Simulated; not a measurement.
# AlIr: the effect of functional

Crystal: AlIr.

```xyz
2
Lattice="3.0144 0.0000 0.0000 0.0000 3.0144 0.0000 0.0000 0.0000 3.0144" Properties=species:S:1:pos:R:3 pbc="T T T"
Ir    1.5072    1.5072    1.5072
Al    0.0000    0.0000    0.0000
```

The cell comes from a database or a generator and needn't be the stable form of this composition.

The cell isn't the ideal one: volume scaled by 1.02.

Alike in all runs:

| Item | Value |
| --- | --- |
| Program | unnamed code |
| Task | single point |
| Potentials or basis | all-electron LAPW, scalar-relativistic |
| Cutoff | 243 eV (chosen from the basis error) |
| Basis error allowed | 0.001 eV/atom |
| k mesh | 9 × 9 × 9 |
| Occupations | fermi-dirac, width 0.05 eV |
| Spin | no spin polarisation |

```tsv
functional	pressure (GPa)
LDA	-10.7
PBEsol	-6.0
r2SCAN	?
```

**Question.** What does the run with functional r2SCAN give?

**Answer.** Pressure -5.1 GPa.

Wall time of the runs with 2 atoms in the input: LDA single point, 8.7 s; r2SCAN single point, 12 s; PBEsol single point, 14 s. They ran on one thread of Intel Xeon at 2.7 GHz. This isn't a like-for-like benchmark. The hosts were shared with other jobs. The program was a development build.
